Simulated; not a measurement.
Density of states of YMg (Pm-3m, a = 3.803 Å, b = 3.803 Å, c = 3.803 Å, α = 90.00°, β = 90.00°, γ = 90.00°), in states per eV and primitive cell, averaged over bins of 0.4 eV. The calculation used DFT PBE, scalar-relativistic, plane waves, PAW.

Cutoff 420 eV; k points 12×12×12 on the computed 2-atom cell (Γ-centred); Gaussian smearing, width 0.10 eV; no spin polarisation.

The cell is relaxed at this level. The states (both spins) are summed by tetrahedra on a 18×18×18 mesh at the self-consistent density. Energies are bin centres; the table starts no lower than −8 eV and ends at 6 eV, or lower where the solved bands end.

It is a metal at this level.

```
E − E_F (eV) total Y 4d Y 5s Mg 3s
       -5.35   0.13  0.00  0.07   0.05
       -4.95   0.24  0.00  0.13   0.10
       -4.55   0.33  0.01  0.17   0.14
       -4.15   0.41  0.02  0.20   0.18
       -3.75   0.51  0.05  0.22   0.22
       -3.35   0.64  0.10  0.23   0.28
       -2.95   0.90  0.23  0.22   0.42
       -2.55   1.27  0.58  0.13   0.52
       -2.15   0.76  0.40  0.13   0.19
       -1.75   0.71  0.36  0.19   0.12
       -1.35   0.95  0.48  0.29   0.09
       -0.95   2.07  1.39  0.38   0.08
       -0.55   1.46  1.10  0.10   0.05
       -0.15   2.57  1.94  0.01   0.03
        0.25   1.66  1.33  0.01   0.03
        0.65   1.12  0.93  0.02   0.02
        1.05   2.13  1.76  0.16   0.04
        1.45   1.86  1.50  0.20   0.02
        1.85   3.39  2.77  0.19   0.06
        2.25   3.47  2.70  0.10   0.07
        2.65   1.86  1.30  0.03   0.06
        3.05   1.10  0.85  0.01   0.05
        3.45   0.70  0.58  0.00   0.07
        3.85   0.27  0.08  0.03   0.11
```

The columns after the total are the Löwdin projections on the occupied valence shells of the potentials. The rest of the total lies in shells that are empty in the free atom, which aren't projected, and between the atoms.

Cost: 1 run of about 0.3 core-minutes, on Arm Neoverse V1 (shared hosts).